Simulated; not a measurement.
## Relaxing Ga₂Pt

These are results of DFT r2SCAN, scalar-relativistic, plane waves, PAW, not measurements. Settings: 500 eV cutoff, 8×8×6 k-mesh, Gaussian smearing of 0.10 eV, no spin polarisation.

What was changed: uniaxial strain along c, with a, b and atoms relaxed: +1.0 %.

Spin–orbit coupling is left out, which can shift energies with elements as heavy as these.

Command:

```bash
dft run input.yaml --threads 1 --pin off --max-ram 2560MiB --backend cpu --events-out ev --progress --plain --runs-dir out
```

Input:

```yaml
crystal:
  lattice:
    - [2.9592735823, 2.9592735823, 0.0]
    - [-2.9592735823, 2.9592735823, 0.0]
    - [0.0, 0.0, 5.9927144224]
  atoms:
    - { symbol: Ga, position: [0.0, 0.5, 0.75] }
    - { symbol: Ga, position: [0.5, 0.0, 0.75] }
    - { symbol: Ga, position: [0.5, 0.0, 0.25] }
    - { symbol: Ga, position: [0.0, 0.5, 0.25] }
    - { symbol: Pt, position: [0.0, 0.0, 0.0] }
    - { symbol: Pt, position: [0.5, 0.5, 0.5] }
basis:
  ecutwfc: 500
kpoints:
  mp_grid: { grid: [8, 8, 6] }
hamiltonian:
  xc: r2scan
scf:
  occupations: { method: gaussian, width: 0.1 }
output:
  forces: true
  stress: true
  eigenvalues: true
relax:
  adjacent_minimum: "off"
  f_tol: 0.008
  max_steps: 40
  cell: { stress_tol: 0.015, fix: [c, angles] }
```

F is the free energy. Steps run on the plane waves of an earlier cell, but the last one, and at times one on the way, on a freshly chosen basis, so a repeated geometry can differ a little in energy. The held parts of the cell keep their stress, so P needn't end at zero.

Steps:

| step | F − F(1) (eV) | largest force component (eV/Å) | V (Å³/atom) | P (GPa) |
| --- | --- | --- | --- | --- |
| 1 | 0.0000 | 0.000 | 17.493 | -0.58 |
| 2 | -0.0006 | 0.000 | 17.421 | -0.03 |
| 3 | -0.0006 | 0.000 | 17.437 | -0.15 |
| 4 | -0.0005 | 0.000 | 17.437 | -0.15 |

Relaxed structure:

```
CELL_PARAMETERS angstrom
2.95450 2.95450 0.00000
-2.95450 2.95450 0.00000
0.00000 0.00000 5.99271
ATOMIC_POSITIONS crystal
Ga 0.00000 0.50000 0.75000
Ga 0.50000 0.00000 0.75000
Ga 0.50000 0.00000 0.25000
Ga 0.00000 0.50000 0.25000
Pt 0.00000 0.00000 0.00000
Pt 0.50000 0.50000 0.50000
```

The structure is tetragonal, space group I4/mmm (No. 139). The conventional cell has a = 4.178 Å, b = 4.178 Å, c = 5.993 Å, α = 90.00°, β = 90.00°, γ = 90.00°. Ga (site symmetry -4m2) has 4 Pt at 2.57 Å and 6 Ga at 2.95 to 3.00 Å as nearest neighbours. Around Pt (site symmetry 4/mmm) lie 8 Ga at 2.57 Å.

The run converged. Time: 52 s on 1 thread of AMD EPYC 9R45 96-Core Processor (Zen 5), with other jobs on the host, peak memory 0.82 GiB.